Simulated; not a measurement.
These are results of an electronic-structure code, DFT PBE, scalar-relativistic, plane waves, PAW, not measurements. All cells share a 420 eV cutoff and Γ-centred k meshes spaced at most about 0.3 Å⁻¹ (about 0.25 or finer for metals, 2π included). Spin is collinear in cells that carry moments; the others ran without spin or lost their moments.

Temperature and zero-point effects are left out.

Two forms of Al6Fe were relaxed alike.

A. (no moments)

```yaml
crystal:
  lattice:
    - [3.71285, -3.23404, 0.00000]
    - [3.71285, 3.23404, 0.00000]
    - [0.00000, 0.00000, 8.78480]
  atoms:
    - { symbol: Al, position: [0.67705, 0.67705, 0.50000] }
    - { symbol: Al, position: [0.85367, 0.14633, 0.09889] }
    - { symbol: Al, position: [0.67705, 0.67705, 0.00000] }
    - { symbol: Al, position: [0.14633, 0.85367, 0.90111] }
    - { symbol: Al, position: [0.60876, 0.02814, 0.75000] }
    - { symbol: Al, position: [0.32295, 0.32295, 0.00000] }
    - { symbol: Al, position: [0.85367, 0.14633, 0.40111] }
    - { symbol: Al, position: [0.39124, 0.97186, 0.25000] }
    - { symbol: Al, position: [0.02814, 0.60876, 0.25000] }
    - { symbol: Al, position: [0.97186, 0.39124, 0.75000] }
    - { symbol: Al, position: [0.14633, 0.85367, 0.59889] }
    - { symbol: Al, position: [0.32295, 0.32295, 0.50000] }
    - { symbol: Fe, position: [0.53931, 0.46069, 0.25000] }
    - { symbol: Fe, position: [0.46069, 0.53931, 0.75000] }
```

B. (parallel moments up to 2.2 μB)

```yaml
crystal:
  lattice:
    - [0.00000, 3.87239, 3.87239]
    - [3.87239, 0.00000, 3.87239]
    - [3.87239, 3.87239, 0.00000]
  atoms:
    - { symbol: Al, position: [0.50000, 0.50000, 0.00000] }
    - { symbol: Al, position: [0.50000, 0.00000, 0.50000] }
    - { symbol: Al, position: [0.00000, 0.00000, 0.50000] }
    - { symbol: Al, position: [0.00000, 0.50000, 0.00000] }
    - { symbol: Al, position: [0.00000, 0.50000, 0.50000] }
    - { symbol: Al, position: [0.50000, 0.00000, 0.00000] }
    - { symbol: Fe, position: [0.00000, 0.00000, 0.00000] }
```

**Question.** Which is lower in energy, and by how much?

**Answer.** A is lower, by 242 meV/atom. A has space group Cmcm (No. 63), 15.1 Å³/atom and no gap on its mesh; B has space group Fm-3m (No. 225), 16.6 Å³/atom and no gap. Counting all near atoms (those within 1.25 times the shortest distance at each site), A has Al 11, Fe 10 and B has Al 10, Fe 12. Their magnetic states differ too. The denser one is the lower, and pressure would at first widen the difference. Origin: A, reached from a Materials Project cell; B, invented.

A magnetic state wasn't ruled out in cells without spin, among them Cmcm. Another magnetic order may lie lower. Cells relaxed within their symmetry can be saddle points.
